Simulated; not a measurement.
The system is AlGaN2.

```
Ga Al N
1.0
     3.14528    0.00000    0.00000
    -1.57264    2.72389    0.00000
     0.00000    0.00000    5.09689
Ga Al N
1 1 2
Direct
  0.66667 0.33333 0.49717
  0.00000 0.00000 0.99926
  0.00000 0.00000 0.62816
  0.66667 0.33333 0.11180
```

The cell comes from a database or a generator and needn't be the stable form of this composition.

Base run:

| Item | Value |
| --- | --- |
| Program | unnamed code |
| Functional | r2SCAN |
| Potentials or basis | built-in PAW |
| Cutoff | 500 eV |
| Density cutoff | 2000 eV |
| k mesh | 10 × 10 × 5 |
| Occupations | fermi-dirac, width 0.05 eV |
| Spin | no spin polarisation |

Its results: band gap on the k mesh 3.37 eV, direct; pressure -0.4 GPa; largest force 0.081 eV/Å.

After a change of settings the same cell gave: band gap on the k mesh 2.89 eV, direct; pressure -5.0 GPa; largest force 0.178 eV/Å. Which change was it?
A. k mesh from 10 × 10 × 5 to 12 × 12 × 6; occupations from fermi-dirac, width 0.05 eV to fixed; potential files from those of the base run to others of the same set
B. functional from r2SCAN to LDA; cutoff from 500 eV to 420 eV; density cutoff from 2000 eV to 1680 eV
C. functional from r2SCAN to PBEsol; cutoff from 500 eV to 420 eV; density cutoff from 2000 eV to 1680 eV

B.

r2SCAN gives the wider gap, since meta-GGAs in the generalised Kohn-Sham scheme recover part of the derivative discontinuity.

Caveats: the PAW data sets come from PBE, with cores solved anew for the run's functional, which leaves a small shift of forces and pressure.

Not every run made on this cell is shown here.

Wall time of the runs with 4 atoms in the input: PBEsol band structure, 6.6 s on one thread; LDA band structure, 8.6 s on one thread; r2SCAN band structure (2 runs), 6 to 15 s each on 1 to 2 threads. They ran on AMD EPYC 7R13 (Zen 3) or Intel Xeon at 2.3 GHz. Launch command of the longest: `dft run input.yaml --threads 1 --pin off --max-ram 3584MiB --backend cpu --events-out ev --progress --plain --runs-dir out`. This isn't a like-for-like benchmark. The hosts were shared with other jobs. The program was a development build.
